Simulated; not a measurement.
Input and steps of a relaxation of cell and atoms on Zn3CdS4 (P-43m) from a database structure (a PAW code, r2SCAN+rVV10). The starting cell comes from a relaxation with PBEsol.

```yaml
crystal:
  lattice:
    - [5.4720007214, 0.0, 0.0]
    - [0.0, 5.4720007214, 0.0]
    - [0.0, 0.0, 5.4720007214]
  atoms:
    - { symbol: Zn, position: [0.0, 0.5, 0.5] }
    - { symbol: Zn, position: [0.5, 0.0, 0.5] }
    - { symbol: Zn, position: [0.5, 0.5, 0.0] }
    - { symbol: Cd, position: [0.0, 0.0, 0.0] }
    - { symbol: S, position: [0.2624047305, 0.2624047305, 0.2624047305] }
    - { symbol: S, position: [0.7375952695, 0.7375952695, 0.2624047305] }
    - { symbol: S, position: [0.2624047305, 0.7375952695, 0.7375952695] }
    - { symbol: S, position: [0.7375952695, 0.2624047305, 0.7375952695] }
kpoints:
  mp_grid: { grid: [4, 4, 4] }
hamiltonian:
  xc: r2scan
  dispersion: rvv10
scf:
  occupations: { method: fermi_dirac, width: 0.03 }
relax:
  f_tol: 0.01
  cell: {}
  max_steps: 120
output:
  write_density: true
  write_potential: true
  elf: true
  volumetric_format: npy
```

The trajectory has 4 recorded frames, each with positions in Å and forces in eV/Å. The last, and any step after a large change of cell, is solved on a basis re-selected at its cell; pressure is positive in compression.

Step 1: energy 0.0 meV/atom from step 1, largest force component 0.020 eV/Å, pressure +0.70 GPa
```xyz
8
Lattice="5.4720 0.0000 0.0000 0.0000 5.4720 0.0000 0.0000 0.0000 5.4720" Properties=species:S:1:pos:R:3:forces:R:3 pbc="T T T"
Zn    0.0000    2.7360    2.7360    0.0000    0.0000    0.0000
Zn    2.7360    0.0000    2.7360    0.0000    0.0000    0.0000
Zn    2.7360    2.7360    0.0000    0.0000    0.0000    0.0000
Cd    0.0000    0.0000    0.0000    0.0000    0.0000    0.0000
S     1.4359    1.4359    1.4359    0.0201    0.0201    0.0201
S     4.0361    4.0361    1.4359   -0.0201   -0.0201    0.0201
S     1.4359    4.0361    4.0361    0.0201   -0.0201   -0.0201
S     4.0361    1.4359    4.0361   -0.0201    0.0201   -0.0201
```

Q: How does the relaxation go on, and where does it end?

A:
Step 2: energy -0.3 meV/atom from step 1, largest force component 0.015 eV/Å, pressure +0.16 GPa
```xyz
8
Lattice="5.4844 0.0000 0.0000 0.0000 5.4844 0.0000 0.0000 0.0000 5.4844" Properties=species:S:1:pos:R:3:forces:R:3 pbc="T T T"
Zn    0.0000    2.7422    2.7422    0.0000    0.0000    0.0000
Zn    2.7422    0.0000    2.7422    0.0000    0.0000    0.0000
Zn    2.7422    2.7422    0.0000    0.0000    0.0000    0.0000
Cd    0.0000    0.0000    0.0000    0.0000    0.0000    0.0000
S     1.4416    1.4416    1.4416   -0.0151   -0.0151   -0.0151
S     4.0427    4.0427    1.4416    0.0151    0.0151   -0.0151
S     1.4416    4.0427    4.0427   -0.0151    0.0151    0.0151
S     4.0427    1.4416    4.0427    0.0151   -0.0151    0.0151
```

Step 3: energy -0.4 meV/atom from step 1, largest force component 0.001 eV/Å, pressure 0.00 GPa
```xyz
8
Lattice="5.4884 0.0000 0.0000 0.0000 5.4884 0.0000 0.0000 0.0000 5.4884" Properties=species:S:1:pos:R:3:forces:R:3 pbc="T T T"
Zn    0.0000    2.7442    2.7442    0.0000    0.0000    0.0000
Zn    2.7442    0.0000    2.7442    0.0000    0.0000    0.0000
Zn    2.7442    2.7442    0.0000    0.0000    0.0000    0.0000
Cd    0.0000    0.0000    0.0000    0.0000    0.0000    0.0000
S     1.4413    1.4413    1.4413    0.0013    0.0013    0.0013
S     4.0471    4.0471    1.4413   -0.0013   -0.0013    0.0013
S     1.4413    4.0471    4.0471    0.0013   -0.0013   -0.0013
S     4.0471    1.4413    4.0471   -0.0013    0.0013   -0.0013
```

Step 4: energy -0.4 meV/atom from step 1, largest force component 0.001 eV/Å, pressure 0.00 GPa
```xyz
8
Lattice="5.4884 0.0000 0.0000 0.0000 5.4884 0.0000 0.0000 0.0000 5.4884" Properties=species:S:1:pos:R:3:forces:R:3 pbc="T T T"
Zn    0.0000    2.7442    2.7442    0.0000    0.0000    0.0000
Zn    2.7442    0.0000    2.7442    0.0000    0.0000    0.0000
Zn    2.7442    2.7442    0.0000    0.0000    0.0000    0.0000
Cd    0.0000    0.0000    0.0000    0.0000    0.0000    0.0000
S     1.4413    1.4413    1.4413    0.0013    0.0013    0.0013
S     4.0471    4.0471    1.4413   -0.0013   -0.0013    0.0013
S     1.4413    4.0471    4.0471    0.0013   -0.0013   -0.0013
S     4.0471    1.4413    4.0471   -0.0013    0.0013   -0.0013
```

The walk took 3 steps and changed the volume by +0.9 %. The last SCF, on a fresh basis, lies 0.4 meV an atom below the first. At the end: it is cubic, P-43m (No. 215); a = 5.488 Å in the conventional setting, 20.67 Å³ an atom. Around Zn lie 4 S at 2.34 Å; around Cd lie 4 S at 2.50 Å; around S lie 3 Zn at 2.34 Å and 1 Cd at 2.50 Å.

Command: `dft run input.yaml --threads 4 --pin off --max-ram 4608MiB --backend cpu --events-out ev --progress --plain --runs-dir out`.

Q: What wall time did it need on 4 threads of Arm Neoverse V1 (shared host), load about 0.4 per core, and what peak of host memory did it reach?

A: About 25 s, with a peak of 0.88 GiB.

(Simulation; spin polarisation is off.)
